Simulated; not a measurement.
Write the native input for the program that does the following.

```yaml
Task: single point
Functional: PBEsol
Potentials_or_basis: all-electron LAPW, scalar-relativistic
Cutoff: 458 eV (chosen from the basis error)
Basis_error_allowed: 0.001 eV/atom
k_mesh: 9 × 9 × 5
Occupations: fermi-dirac, width 0.05 eV
Spin: no spin polarisation
```

The system is CuO.

```
Cu O
1.0
     1.99097   -2.15355    0.00000
     1.99097    2.15355    0.00000
     0.00000    0.00000    5.15593
Cu O
2 2
Direct
  0.50139 0.99208 0.99690
  0.99817 0.48870 0.49358
  0.49427 0.50718 0.25213
  0.50850 0.50044 0.74135
```

The cell comes from a database or a generator and needn't be the stable form of this composition.

The cell isn't the ideal one: atoms moved at random, drawn with an rms of 0.05 Å.

The input as run:

input.yaml

```yaml
crystal:
  lattice:
    - [1.990968, -2.15355, 0.0]
    - [1.990968, 2.15355, 0.0]
    - [0.0, 0.0, 5.155928]
  atoms:
    - { symbol: Cu, position: [0.501391, -0.00792, -0.003099] }
    - { symbol: Cu, position: [-0.001827, 0.488699, 0.493582] }
    - { symbol: O, position: [0.494269, 0.507184, 0.252127] }
    - { symbol: O, position: [0.508504, 0.500442, 0.741345] }
kpoints:
  mp_grid: { grid: [9, 9, 5] }
scf:
  occupations: { method: fermi_dirac, width: 0.05 }
hamiltonian:
  xc: pbesol
  pseudopotentials: { kind: all_electron, lapw: { basis_error: 0.001 } }
output:
  forces: true
  stress: true
  eigenvalues: true
  populations: true
```

Potentials or basis: all-electron LAPW, scalar-relativistic.

Command:

```sh
$ dft run input.yaml --threads 2 --pin off --max-ram 8192MiB --backend cpu --events-out ev --progress --plain --runs-dir out
```

Results of the run:

The pressure is -5.8 GPa, the largest force is 0.608 eV/Å and the band gap on the k mesh is none (metal or under the smearing width). The loewdin charges are Cu +0.98, +1.01; O -0.88 e.

Caveat: the atomic charges don't sum to the cell's charge; the run has no spin polarisation; semilocal functionals often make such compounds metallic where correlation or magnetic order opens a gap, which also shifts bond lengths.

It took 2.5 min on 2 threads of Intel(R) Xeon(R) Platinum 8259CL CPU @ 2.50GHz (Skylake/Cascade Lake) (shared host), peak memory 1.2 GiB.
